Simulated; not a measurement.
# RbIO3: a single-point run

Aim: a sound single-point run of RbIO3. The structure is shown as the input types it.

Computed with an electronic-structure code (density functional or hybrid calculation with the settings of its input, plane waves (as first typed), unless a step's input says otherwise).

1 further run of the same task is left out (set aside as unsound or not needed).

## 1. The system as given

Symmetry: R3m, No. 160, trigonal system. Conventional cell: a = 6.404 Å, b = 6.404 Å, c = 7.908 Å, α = 90.00°, β = 90.00°, γ = 120.00°. Rb (site symmetry 3m) has 12 O at 3.09 to 3.40 Å as nearest neighbours. I (site symmetry 3m) has 3 O at 1.82 Å as nearest neighbours. O (site symmetry m) has 1 I at 1.82 Å as nearest neighbours.

Structure file:

```cif
data_structure
_symmetry_space_group_name_H-M 'R3m:H'
_symmetry_Int_Tables_number 160
_cell_length_a 6.4038
_cell_length_b 6.4038
_cell_length_c 7.9081
_cell_angle_alpha 90.000
_cell_angle_beta 90.000
_cell_angle_gamma 120.000
_cell_volume 280.86
loop_
_atom_site_label
_atom_site_type_symbol
_atom_site_symmetry_multiplicity
_atom_site_Wyckoff_symbol
_atom_site_fract_x
_atom_site_fract_y
_atom_site_fract_z
_atom_site_occupancy
Rb1 Rb 3 a 0.33333 0.66667 0.17995 1
I1 I 3 a 0.33333 0.66667 0.66755 1
O1 O 9 b 0.14445 0.85555 0.89251 1
```

## 2. Input and run

Input file input.yaml:

```yaml
crystal:
  lattice:
    - [3.2019248052, 1.8486321482, 2.6360277879]
    - [-3.2019248052, 1.8486321482, 2.6360277879]
    - [0.0, -3.6972642963, 2.6360277879]
  atoms:
    - { symbol: Rb, position: [0.5132790526, 0.5132790526, 0.5132790526] }
    - { symbol: I, position: [0.0008874348, 0.0008874348, 0.0008874348] }
    - { symbol: O, position: [0.0369625472, 0.6036084182, 0.0369625472] }
    - { symbol: O, position: [0.0369625472, 0.0369625472, 0.6036084182] }
    - { symbol: O, position: [0.6036084182, 0.0369625472, 0.0369625472] }
kpoints:
  mp_grid: { grid: [4, 4, 4] }
hamiltonian:
  xc: r2scan
scf:
  occupations: { method: fixed }
  n_extra_bands: 5
  max_iter: 98
output:
  forces: true
  stress: true
  eigenvalues: true
basis:
  ecutwfc: 40
```

Command:

```console
$ dft run input.yaml --threads 4 --pin off --max-ram 4608MiB --backend cpu --events-out ev --progress --plain --runs-dir out
```

What happens when this is run?

The program finished normally, with warnings (band overlap at count, cutoff below recommended, metallic iterate). It gives a pressure of -1006 GPa and a largest force of 213.1 eV/Å, which is large.

The suspect setting: basis.ecutwfc is 40. With so few plane waves the basis is incomplete by a wide margin. The potentials' recommended cutoff is 500 eV.

To check: delete basis.ecutwfc (the default then holds).

Cost: of two timed runs behind this (inputs of 5 atoms), the shorter took 3.9 s of wall time and the longer 12 s, on 4 threads of Intel Xeon at 2.5 GHz (Skylake/Cascade Lake). Of these: r2SCAN single point, 12 s. The hosts were shared with other jobs. The program was a development build.
